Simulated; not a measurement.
The cell is COD entry 1530998, as deposited and not checked against the literature; nothing was relaxed. It differs from other determinations.

A run of the program printed the following.

```
Sr: projections on atomic orbitals take those of the free atom 1s2 2s2 2p6 3s2 3p6 3d10 4s2 4p6 5s2, of charge +0.00 (hamiltonian.pseudopotentials.projection_atoms)
Sn: projections on atomic orbitals take those of the free atom 1s2 2s2 2p6 3s2 3p6 3d10 4s2 4p6 4d10 5s2 5p2, of charge +0.00 (hamiltonian.pseudopotentials.projection_atoms)
O: projections on atomic orbitals take those of the free atom 1s2 2s2 2p4, of charge +0.00 (hamiltonian.pseudopotentials.projection_atoms)
LAPW: plane waves up to 7.834 Å⁻¹, error target 5.0e-4 eV per atom; small_component_spin mean_spin; O in spheres of 1.236 Å, 6 of its electrons in bands, Dirac shells []; Sr in spheres of 1.324 Å, 28 of its electrons in bands, Dirac shells []; Sn in spheres of 1.498 Å, 22 of its electrons in bands, Dirac shells []
Engine: dft
Pseudopotentials: kind: all_electron
Pseudopotential: Sr, LAPW, valence charge 28, Koelling and Harmon's equation, gaussian nucleus
Pseudopotential: Sn, LAPW, valence charge 22, Koelling and Harmon's equation, gaussian nucleus
Pseudopotential: O, LAPW, valence charge 6, Koelling and Harmon's equation, gaussian nucleus
Functional definition: PBE
  parameter kappa = 0.804
  parameter beta = 0.06672455060314922
  exchange = pbe_x(kappa = kappa, mu = beta*pi^2/3)
  correlation = pbe_c(beta = beta)
Crystal: 5 atoms, lattice volume = 134.218 Å³
Basis set: ecut = 233.81634151396023 eV, 1045 PW (Γ), exchange–correlation at level 2
Bands: 68, of which v1, the nominal top of the filled ones, is band 56 counted from 1 (55 counted from 0)
Symmetry: 48 space group operations
Space group: Pm-3m (ITA 221), of the structure as read, at distance tolerance 5.1e-5 Å
k-points: 10 of 125
Non-local potential: Sr, projectors of the file, none
Non-local potential: Sn, projectors of the file, none
Non-local potential: O, projectors of the file, none
Initial density: superposition of atomic densities (chi_scale 0.1, normalization cell, long waves kept (reshape's long-wave potential 0.00 eV rms))
Initial wavefunctions: plane waves of lowest kinetic energy (no species holds an atomic orbital)
Functional: x = pbe(κ = 0.804, μ = 0.2195149727645171), c = pbe(β = 0.06672455060314922)
iter 1 solved again at ethr=3.35e-3 eV; its pass at ethr=1.00e-1 eV (dr2=3.75e0 eV) is discarded
SCF iter   1: F=—  HF=-429702.878551 eV  |F-HF|=—  |Δ(HF+E_count)|=         —  Δρ=3.84e-2  dr2=3.75e0  ethr=3.35e-3  ⟨swp⟩=2.0  Hψ=4112  notcnv=0
preconditioner: auto → Resta (q_TF=auto, 2.647 Å⁻¹)  ε∞=2.5  [insulator: Δε(μ)=0.325 eV  Ē_g=17.190 eV  σ=0.010 eV  W_gap=0.54  n_scr=32 (ndim 8)  ℏωp=20.8 eV  f_vac=0.000  D(μ)=1.87/eV (n_scr^D=6)  ε∞_Penn≈2.5]
iter 2 solved again at ethr=2.68e-4 eV; its pass at ethr=3.35e-3 eV (dr2=3.00e-1 eV) is discarded
SCF iter   2: F=—  HF=-429701.029781 eV  |F-HF|=—  |Δ(HF+E_count)|=    1.85e0  Δρ=1.23e-2  dr2=3.00e-1  ethr=2.68e-4  ⟨swp⟩=2.1  Hψ=3638  notcnv=0
SCF iter   3: F=—  HF=-429700.264508 eV  |F-HF|=—  |Δ(HF+E_count)|=   7.65e-1  Δρ=1.38e-2  dr2=5.28e-1  ethr=2.68e-4  ⟨swp⟩=3.0  Hψ=2157  notcnv=0
SCF iter   4: F=—  HF=-429700.259778 eV  |F-HF|=—  |Δ(HF+E_count)|=         —  Δρ=7.17e-3  dr2=1.20e-1  ethr=2.68e-4  ⟨swp⟩=3.0  Hψ=2125  notcnv=0
the basis was enlarged: its passes take 342.2 KiB over the memory plan, 2 of 2 planned eigensolver slots
SCF iter   5: F=—  HF=-429700.197584 eV  |F-HF|=—  |Δ(HF+E_count)|=   6.22e-2  Δρ=4.08e-3  dr2=4.05e-2  ethr=1.07e-4  ⟨swp⟩=2.0  Hψ=1930  notcnv=0
SCF iter   6: F=—  HF=-429700.166777 eV  |F-HF|=—  |Δ(HF+E_count)|=   3.08e-2  Δρ=1.25e-3  dr2=3.48e-3  ethr=3.61e-5  ⟨swp⟩=3.0  Hψ=2028  notcnv=0
SCF iter   7: F=—  HF=-429700.163228 eV  |F-HF|=—  |Δ(HF+E_count)|=   3.55e-3  Δρ=1.46e-4  dr2=4.58e-5  ethr=3.11e-6  ⟨swp⟩=3.0  Hψ=2035  notcnv=0
SCF iter   8: F=—  HF=-429700.163234 eV  |F-HF|=—  |Δ(HF+E_count)|=   6.32e-6  Δρ=6.38e-5  dr2=1.06e-5  ethr=4.09e-8  ⟨swp⟩=2.8  Hψ=1932  notcnv=0
SCF iter   9: F=—  HF=-429700.163229 eV  |F-HF|=—  |Δ(HF+E_count)|=   5.50e-6  Δρ=1.64e-5  dr2=7.48e-7  ethr=9.49e-9  ⟨swp⟩=2.9  Hψ=1933  notcnv=0
SCF iter  10: F=-429700.163229 eV  HF=-429700.163229 eV  |F-HF|=1.07e-8  |Δ(HF+E_count)|=   3.60e-7  Δρ=2.08e-6  dr2=1.04e-8  ethr=6.68e-10  ⟨swp⟩=3.0  Hψ=1950  notcnv=0
SCF 1 converged in 10 iterations: F = -429700.163229 eV  dr2 = 1.04e-8
NSCF: frozen V_eff on 57 k-points
SCF converged after 10 iterations
Free energy (F): -429700.163229 eV
Harris-Foulkes:  -429700.163229 eV  (|F-HF|=1.07e-8)
Internal energy: -429700.162921 eV  (E = F + TS)
E sigma→0 (E₀):  -429700.163075 eV
Entropy (-TS):   -0.000307 eV (-0.061 meV/atom)
Fermi energy:    11.230689 eV
--- Per-component energies (eV) ---
  E_band       = -10504.871010
  E_kinetic    = 446094.722966
  E_xc         = -13324.292466
  E_electrostatic = -862470.593421  (all electrons and nuclei)
  E_smearing   = -0.000307  (= −TS)
  E_closure    = 0.000000  (closes the sum)
  E_atoms      = -429678.985434  (free atoms, spherical and without spin; not in F)
  Σ components = -429700.163229   (vs F -429700.163229, Δ=0.00e0)
  Basis errors (estimates in eV, not in F): energy 2.7e-4 per atom: plane waves 2.5e-4 (1.4e-4 summed), levels above the bands 2.1e-234, relativity 3.4e-8, radial functions 1.3e-5, core shells 3.1e-8; eigenvalues (radial functions only) 6.1e-6; not estimated: angular momenta, meshes, grids; target (lapw.basis_error) 5.0e-4; muffin-tin radii O 1.236 Å, Sr 1.324 Å, Sn 1.498 Å
--- Forces (eV/Å), atoms counted from 1 ---
  atom   1  Sr     0.00000000    -0.00000000     0.00000000
  atom   2  Sr     0.00000000     0.00000000     0.00000000
  atom   3  Sr    -0.00000000     0.00000000     0.00000000
  atom   4  Sn    -0.00000000     0.00000000     0.00000000
  atom   5  O      0.00000000    -0.00000000    -0.00000000
  max |Σ_I F_I| component: 1.83e-29 eV/Å
--- Stress (GPa, compression-positive) ---
        1.449985       0.000000       0.000000
        0.000000       1.449985       0.000000
        0.000000       0.000000       1.449985
  P = ⅓ Tr σ = 1.4500 GPa (14.500 kbar)
--- Band table (eV; the first three rows and the last of 10) ---
  k-point 0: bands = ["-317.2569", "-317.2569", "-317.2569", "-239.6320", "-239.6320", "-239.6320", "-239.6320", "-239.6320", "-239.6320", "-239.6147", "-239.6147", "-239.6147", "-117.3124", "-111.5788", "-111.5788", "-111.5788", "-111.5749", "-111.5749", "-111.5749", "-111.5664", "-111.5664", "-111.5664", "-111.5664", "-111.5664", "-111.5664", "-111.5580", "-111.5580", "-111.5580", "-73.0877", "-73.0877", "-73.0877", "-24.7461", "-24.6188", "-24.6188", "-9.3023", "-9.3023", "-9.3023", "-9.2952", "-9.2952", "-7.2627", "-7.1229", "-7.1229", "-7.1229", "-6.6820", "-6.6820", "-6.6820", "-6.4722", "-6.4722", "-6.4722", "3.9240", "7.6367", "7.6367", "7.6367", "10.9866", "10.9866", "11.2376", "11.2376", "11.2376", "11.7543", "11.7543", "11.7543", "12.5775", "15.1939", "15.1939", "15.1939", "15.4334", "16.9324", "16.9324"]
  k-point 1: bands = ["-317.2569", "-317.2569", "-317.2569", "-239.6320", "-239.6320", "-239.6320", "-239.6320", "-239.6320", "-239.6320", "-239.6147", "-239.6147", "-239.6147", "-117.3124", "-111.5788", "-111.5788", "-111.5788", "-111.5749", "-111.5749", "-111.5749", "-111.5664", "-111.5664", "-111.5664", "-111.5664", "-111.5664", "-111.5664", "-111.5580", "-111.5580", "-111.5580", "-73.0877", "-73.0877", "-73.0877", "-24.7354", "-24.6292", "-24.6187", "-9.3039", "-9.3039", "-9.3023", "-9.2963", "-9.2945", "-7.7062", "-7.0873", "-7.0873", "-6.8795", "-6.6948", "-6.6948", "-6.6864", "-6.4954", "-6.4954", "-6.2014", "4.0963", "7.2463", "7.5918", "7.5918", "9.5770", "10.7281", "10.7281", "11.3145", "11.8922", "11.8950", "12.5699", "12.5699", "13.8100", "14.7424", "15.4615", "15.4875", "15.4875", "16.8171", "16.9647"]
  k-point 2: bands = ["-317.2569", "-317.2569", "-317.2569", "-239.6320", "-239.6320", "-239.6320", "-239.6320", "-239.6320", "-239.6320", "-239.6147", "-239.6147", "-239.6147", "-117.3124", "-111.5788", "-111.5788", "-111.5788", "-111.5749", "-111.5749", "-111.5749", "-111.5664", "-111.5664", "-111.5664", "-111.5664", "-111.5664", "-111.5664", "-111.5580", "-111.5580", "-111.5580", "-73.0877", "-73.0877", "-73.0877", "-24.7106", "-24.6533", "-24.6185", "-9.3066", "-9.3066", "-9.3022", "-9.2981", "-9.2934", "-8.0193", "-7.0131", "-7.0131", "-6.8441", "-6.7364", "-6.7364", "-6.6934", "-6.5288", "-6.5288", "-5.8036", "4.4301", "6.6846", "7.5237", "7.5237", "8.4164", "10.3554", "10.3554", "12.0763", "12.1971", "12.8643", "13.8479", "13.8479", "14.0353", "14.1296", "15.2596", "15.2596", "15.2833", "15.3672", "16.9637"]
  k-point 9: bands = ["-317.2569", "-317.2569", "-317.2569", "-239.6320", "-239.6320", "-239.6320", "-239.6320", "-239.6320", "-239.6320", "-239.6147", "-239.6147", "-239.6147", "-117.3124", "-111.5788", "-111.5788", "-111.5788", "-111.5749", "-111.5749", "-111.5749", "-111.5664", "-111.5664", "-111.5664", "-111.5664", "-111.5664", "-111.5664", "-111.5580", "-111.5580", "-111.5580", "-73.0877", "-73.0877", "-73.0877", "-24.6675", "-24.6552", "-24.6552", "-9.3036", "-9.3032", "-9.3032", "-9.2929", "-9.2929", "-8.8185", "-7.0159", "-7.0058", "-7.0058", "-6.5245", "-6.5245", "-6.4970", "-6.4627", "-6.4627", "-5.1707", "4.5968", "6.3364", "6.3611", "6.3611", "9.6353", "9.9726", "9.9726", "12.3228", "12.3228", "12.4605", "13.8183", "13.8183", "14.2361", "14.7845", "15.6903", "15.6903", "15.7913", "17.1329", "17.1329"]
--- Löwdin populations: 5 sites ---
  site symbol       q [e]
     0     Sr     36.4945
     1     Sr     36.4945
     2     Sr     36.4945
     3     Sn     52.1841
     4      O      9.3742
  spilling = 0.005570 (of n_electrons = 172.000000)
```

The cell and starting positions:

```
CELL_PARAMETERS angstrom
5.12000 0.00000 0.00000
0.00000 5.12000 0.00000
0.00000 0.00000 5.12000
ATOMIC_POSITIONS crystal
Sr 0.00000 0.50000 0.50000
Sr 0.50000 0.00000 0.50000
Sr 0.50000 0.50000 0.00000
Sn 0.00000 0.00000 0.00000
O 0.50000 0.50000 0.50000
```

Parts of the input that the log doesn't repeat:

```yaml
  band_path:
    path:
      - [0.0, 0.0, 0.0]
      - [0.0, 0.5, 0.0]
      - [0.5, 0.5, 0.0]
      - [0.0, 0.0, 0.0]
      - [0.5, 0.5, 0.5]
      - [0.0, 0.5, 0.0]
      - [0.5, 0.5, 0.5]
      - [0.5, 0.5, 0.0]
    npoints: 8
output:
  forces: true
  stress: true
  eigenvalues: true
  populations: true
  dos: { projected: true, de: 0.2, e_range: [-14, 8] }
```

Problem. Write the input that produced this log.

Solution. 
```yaml
crystal:
  lattice:
    - [5.12, 0.0, 0.0]
    - [0.0, 5.12, 0.0]
    - [0.0, 0.0, 5.12]
  atoms:
    - { symbol: Sr, position: [0.0, 0.5, 0.5] }
    - { symbol: Sr, position: [0.5, 0.0, 0.5] }
    - { symbol: Sr, position: [0.5, 0.5, 0.0] }
    - { symbol: Sn, position: [0.0, 0.0, 0.0] }
    - { symbol: O, position: [0.5, 0.5, 0.5] }
kpoints:
  mp_grid: { grid: [5, 5, 5] }
  band_path:
    path:
      - [0.0, 0.0, 0.0]
      - [0.0, 0.5, 0.0]
      - [0.5, 0.5, 0.0]
      - [0.0, 0.0, 0.0]
      - [0.5, 0.5, 0.5]
      - [0.0, 0.5, 0.0]
      - [0.5, 0.5, 0.5]
      - [0.5, 0.5, 0.0]
    npoints: 8
scf:
  occupations: { method: fermi_dirac, width: 0.01 }
hamiltonian:
  xc: pbe
  pseudopotentials: { kind: all_electron, lapw: { basis_error: 0.0005 } }
output:
  forces: true
  stress: true
  eigenvalues: true
  populations: true
  dos: { projected: true, de: 0.2, e_range: [-14, 8] }
```
This is the input that was run; digits and keys that the log doesn't show could differ in an equivalent one.

The run behind this (5 atoms in its input) needed 56 s of wall time on 2 threads (processor not recorded). The program was a development build.
